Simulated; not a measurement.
LiC: ab initio molecular dynamics

Computed with DFT PBEsol, scalar-relativistic, plane waves, PAW. Cutoff 420 eV, shifted (0.5, 0.5, 0.5 steps) 2×2×2 k-points, Fermi–Dirac smearing of 0.039 eV. The mesh is coarse. No spin polarisation.

16 atoms, starting at 1.01 times the perfect crystal's volume (space group Immm, the cell as given, not relaxed at this level); Langevin thermostat at 450 K (friction 0.05 fs⁻¹), fixed cell; 135 steps of 3 fs. The run is short and not equilibrated. The time step is on the long side.

First frame:

```
CELL_PARAMETERS angstrom
3.66413 -4.84725 0.00000
3.66413 4.84725 0.00000
-3.66413 0.00000 5.45245
ATOMIC_POSITIONS crystal
Li 0.86800 0.36800 0.23600
Li 0.61800 0.61800 0.73600
Li 0.36800 0.86800 0.23600
Li 0.11800 0.11800 0.73600
Li 0.38200 0.38200 0.26400
Li 0.13200 0.63200 0.76400
Li 0.88200 0.88200 0.26400
Li 0.63200 0.13200 0.76400
C 0.93655 0.06345 0.00000
C 0.68655 0.31345 0.50000
C 0.43655 0.56345 0.00000
C 0.18655 0.81345 0.50000
C 0.56345 0.43655 0.00000
C 0.31345 0.68655 0.50000
C 0.06345 0.93655 0.00000
C 0.81345 0.18655 0.50000
```

| Quantity | Value |
| --- | --- |
| Mean temperature over the second half | 462 K |
| Mean pressure over the second half (kinetic part included) | -0.3 GPa |
| Mean potential energy above the perfect crystal (as given, at volume ratio 1; besides heat the difference comes from the crystal's own forces of up to 2.74 eV/Å and pressure of 1.5 GPa; its own run had another smearing, without effect beside its gap) | 57 meV/atom |
| Mean-square drift of C from first to last step (mean shift of all atoms removed) | 0.05 Å² |
| Mean-square drift of Li from first to last step (mean shift of all atoms removed) | 0.05 Å² |

Pair distribution functions g(r), second half of the run, up to half the cell's height:

```csv
r (Å),C-C,C-Li,Li-Li
1.05,0.0,0.0,0.0
1.15,0.2,0.0,0.0
1.25,11.2,0.0,0.0
1.35,0.8,0.0,0.0
1.45,0.0,0.0,0.0
1.55,0.0,0.0,0.0
1.65,0.0,0.0,0.0
1.75,0.0,0.0,0.0
1.85,0.0,0.0,0.0
1.95,0.0,0.4,0.0
2.05,0.0,1.7,0.0
2.15,0.0,3.7,0.0
2.25,0.0,4.1,0.0
2.35,0.0,3.9,0.1
2.45,0.0,3.6,0.9
```

Along the run (potential energy from its first value; pressure with the kinetic part):

```csv
t (fs),T (K),ΔE_pot (meV/atom),P (GPa)
0.0,422,0.0,1.2
15.0,297,14.5,0.5
30.0,304,35.4,-0.4
45.0,303,32.2,-0.1
60.0,315,34.6,-1.2
75.0,408,34.1,0.5
90.0,410,31.1,1.1
105.0,434,29.8,-0.8
120.0,341,28.5,-1.9
135.0,325,43.3,-1.1
150.0,495,47.4,-0.5
165.0,316,69.0,-0.6
180.0,667,35.4,0.0
195.0,416,29.4,0.3
210.0,419,56.2,-0.7
225.0,450,76.1,1.1
240.0,472,41.8,-1.5
255.0,588,38.1,-1.5
270.0,387,54.0,0.1
285.0,494,66.7,1.2
300.0,453,60.1,1.3
315.0,499,74.6,0.0
330.0,348,67.6,-0.5
345.0,555,53.6,0.8
360.0,434,57.2,-0.9
375.0,530,62.5,0.5
390.0,311,57.5,0.3
405.0,445,46.8,0.9
```

Wall time of the runs with 16 atoms in the input: PBEsol single point, 1.3 s; PBEsol dynamics run, 2.3 min. They ran on 4 threads (processor not recorded). Launch command: `dft run input.yaml --threads 4 --pin off --max-ram 5120MiB --backend cpu --events-out ev --progress --plain --runs-dir out`. The times give a sense of scale, and aren't a controlled comparison. The program was a development build.
